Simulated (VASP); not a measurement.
The system is ErBi.

```
Bi Er
1.0
     0.00000    3.09300    3.09300
     3.09300    0.00000    3.09300
     3.09300    3.09300    0.00000
Bi Er
1 1
Direct
  0.00000 0.00000 0.00000
  0.50000 0.50000 0.50000
```

* Program: VASP 6.6.1
* Task: relaxation of cell and atoms
* Functional: RPBE
* Dispersion: D3
* Potentials or basis: VASP PAW PBE potentials, release 64 (Bi_d, Er)
* Cutoff: 600 eV
* k mesh: 8 × 8 × 8
* Occupations: fermi-dirac, width 0.05 eV
* Spin: collinear spin, ferromagnetic start
* Starting moments: [0.0, 3.0] μB

At the start: pressure 5.2 GPa; volume 29.59 Å³/atom.

Where does the relaxation end?

Over 10 steps the energy falls by 46.3 meV/atom and the volume is 32.66 Å³/atom (+10.4 %); space group Fm-3m (No. 225, to 0.05 Å); moment 2.62 μB per cell.

The path:
| step | energy change (eV) | largest force (eV/Å) | pressure (GPa) | volume (Å³) |
| --- | --- | --- | --- | --- |
| 1 | 0.0000 | 0.0000 | 5.18 | 59.18 |
| 2 | -0.6551 | 0.0000 | -428.87 | 67.76 |
| 3 | -0.0027 | 0.0000 | 5.20 | 59.26 |
| 4 | -0.0054 | 0.0000 | 5.10 | 59.35 |
| 5 | -0.0844 | 0.0000 | 1.68 | 63.46 |
| 6 | -0.0927 | 0.0000 | -1.57 | 65.59 |
| 7 | -0.0910 | 0.0000 | 0.60 | 64.54 |
| 8 | -0.0919 | 0.0000 | 0.48 | 64.82 |
| 9 | -0.0925 | 0.0000 | 0.14 | 65.20 |
| 10 | -0.0926 | 0.0000 | 0.03 | 65.33 |

Final structure:
```xyz
2
Lattice="0.0000 3.1966 3.1966 3.1966 0.0000 3.1966 3.1966 3.1966 0.0000" Properties=species:S:1:pos:R:3 pbc="T T T"
Bi    0.0000    0.0000    0.0000
Er    3.1966    3.1966    3.1966
```

Caveat: the magnetic or orbital state may not be the lowest; the PAW data sets were made with another functional, which shifts forces and pressure a little; the volume moved by +10 % from the deposited cell, more than functionals usually miss; without U or exact exchange the f levels are misplaced, which can close gaps and shift moments and volumes; pairwise dispersion overbinds metals, which lowers pressure and volume.

Run time: the RPBE+D3 cell relaxation behind this (2 atoms in its input) took 26 min of wall time on one MPI rank of AMD EPYC 9R45 (Zen 5). Command: `mpirun -np 1 vasp_std > vasp.out`. The host was shared with other jobs.
